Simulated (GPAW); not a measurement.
# CdSe (Cadmoselite): equation of state with vdW-DF2

Crystal: CdSe (Cadmoselite).

```
Cd Se
1.0
     4.30000    0.00000    0.00000
    -2.15000    3.72391    0.00000
     0.00000    0.00000    7.02000
Cd Se
2 2
Direct
  0.66667 0.33333 0.50000
  0.33333 0.66667 0.00000
  0.66667 0.33333 0.88500
  0.33333 0.66667 0.38500
```

```yaml
Program: GPAW 26.7.0
Task: equation of state
Functional: vdW-DF2
Potentials_or_basis: GPAW PAW data sets (gpaw-data 1.2.1)
Cutoff: 600 eV
Basis: pw
k_mesh: 5 × 5 × 3
Occupations: fermi-dirac, width 0.05 eV
Spin: no spin polarisation
Maxiter: 150
Eos_scales: "[0.94, 0.96, 0.98, 1.0, 1.02, 1.04, 1.06]"
```

* Equilibrium volume: 32.59 Å³/atom (rough: see the caveat)
* Bulk modulus at fixed shape and positions: 36 GPa (rough)

Energy against volume, from the lowest point:
```tsv
volume (Å³/atom)	energy (meV/atom)
26.416	164.08
26.978	123.66
27.540	89.04
28.102	59.98
28.665	35.79
29.227	15.88
29.789	0.00
```

Run time: 2.9 min on 1 thread of Intel(R) Xeon(R) Platinum 8259CL CPU @ 2.50GHz (Skylake/Cascade Lake), on a shared host, peak memory 0.46 GiB.

Caveat: the minimum lies near or beyond the end of the volumes run; the cell was scaled at fixed shape and fractional positions, which overstates the stiffness of a crystal with free parameters, most of all of layers and chains; the PAW data sets were made with another functional, which shifts forces and pressure a little.
